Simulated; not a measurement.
Write the native input for the program that does the following.

```yaml
Task: relaxation of cell and atoms
Functional: revPBE
Potentials_or_basis: all-electron LAPW, scalar-relativistic
Basis_error_allowed: 0.001 eV/atom
k_mesh: 8 × 8 × 8
Occupations: fermi-dirac, width 0.05 eV
Spin: no spin polarisation
```

Crystal: BaO.

```
CELL_PARAMETERS angstrom
0.00000 2.75000 2.75000
2.75000 0.00000 2.75000
2.75000 2.75000 0.00000
ATOMIC_POSITIONS crystal
Ba 0.00000 0.00000 0.00000
O 0.50000 0.50000 0.50000
```

These files were run (other wordings do the same):

input.yaml

```yaml
crystal:
  lattice:
    - [0.0, 2.75, 2.75]
    - [2.75, 0.0, 2.75]
    - [2.75, 2.75, 0.0]
  atoms:
    - { symbol: Ba, position: [0.0, 0.0, 0.0] }
    - { symbol: O, position: [0.5, 0.5, 0.5] }
kpoints:
  mp_grid: { grid: [8, 8, 8] }
scf:
  occupations: { method: fermi_dirac, width: 0.05 }
hamiltonian:
  xc: revpbe
  pseudopotentials: { kind: all_electron, lapw: { basis_error: 0.001 } }
output:
  forces: true
  stress: true
relax:
  f_tol: 0.005
  max_steps: 60
  cell: {}
```

Potentials or basis: all-electron LAPW, scalar-relativistic.

Command:

```sh
$ dft run input.yaml --threads 1 --pin off --max-ram 3072MiB --backend cpu --events-out ev --progress --plain --runs-dir out
```

It gave:

```
Relaxed volume                         : 22.23 Å³/atom
Relaxed cell                           : a = 3.976 Å, b = 3.976 Å, c = 3.976 Å, α = 60.00°, β = 60.00°, γ = 60.00°
Space group after relaxing (to 0.05 Å) : Fm-3m (No. 225)
Energy gained by relaxing              : 20.2 meV/atom
Ionic steps                            : 4
Pressure after relaxing                : 0.0 GPa
Band gap on the k mesh                 : 2.27 eV
```

Caveat: spin-orbit coupling is left out, which moves the levels of the heavy elements.

Run time: 18 s on 1 thread of Arm Neoverse V2 (shared host), peak memory 0.27 GiB.
